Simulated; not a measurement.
The system is MnS.

```
Mn S
1.0
     0.00000    2.47346    2.47346
     2.47346    0.00000    2.47346
     2.47346    2.47346    0.00000
Mn S
1 1
Direct
  0.00000 0.00000 0.00000
  0.75000 0.75000 0.75000
```

The cell is a database's computed one.

Base run:

```yaml
Program: an electronic-structure code
Functional: r2SCAN
Potentials_or_basis: built-in PAW
Cutoff: 500 eV
Density_cutoff: 2000 eV
k_mesh: 9 × 9 × 9
Occupations: fermi-dirac, width 0.05 eV
Spin: collinear spin, ferromagnetic start
Starting_moments: "[4.0, 0.0] μB"
Hubbard_terms: Mn d U = 1 eV
```

Its results: band gap on the k mesh none (metal or under the smearing width); pressure 43.8 GPa; net moment 4.19 μB per cell; site moments Mn +3.50; S +0.06 μB.

Problem. After a change of settings the same cell gave: band gap on the k mesh none (metal or under the smearing width); pressure 33.4 GPa; net moment 3.69 μB per cell; site moments Mn +3.14; S +0.03 μB. Which change was it?
A. hubbard terms from Mn d U = 1 eV to none; hubbard projectors from ortho-atomic (the default) to none
B. functional from r2SCAN to PBEsol; cutoff from 500 eV to 420 eV; density cutoff from 2000 eV to 1680 eV; hubbard terms from Mn d U = 1 eV to none; hubbard projectors from ortho-atomic (the default) to none
C. hubbard terms from Mn d U = 1 eV to Mn d U = 2 eV
D. functional from r2SCAN to LDA; cutoff from 500 eV to 420 eV; density cutoff from 2000 eV to 1680 eV; hubbard terms from Mn d U = 1 eV to none; hubbard projectors from ortho-atomic (the default) to none

Solution. A.

Caveats: the magnetic or orbital state may not be the lowest; the pressure on the cell as given is tens of GPa; a cell with one magnetic atom can't hold antiferromagnetic order, which such compounds often take; the PAW data sets come from PBE, with cores solved anew for the run's functional, which leaves a small shift of forces and pressure; semilocal functionals often make such compounds metallic where correlation or magnetic order opens a gap, which also shifts bond lengths (some runs).

Not every run made on this cell is shown here.

Wall time of the runs with 2 atoms in the input: r2SCAN band structure, 6 s; LDA band structure, 6.1 s; LDA+U band structure, 6.2 s; r2SCAN+U band structure (3 runs), 5.7 to 14 s each; PBEsol band structure, 26 s. They ran on 2 threads of various AMD EPYC, Arm Neoverse and Intel Xeon processors. Launch command of the longest: `dft run input.yaml --threads 2 --pin off --max-ram 5632MiB --backend cpu --events-out ev --progress --plain --runs-dir out`. Each time covers all that its run computed. The hosts were shared, and the program was a development build.
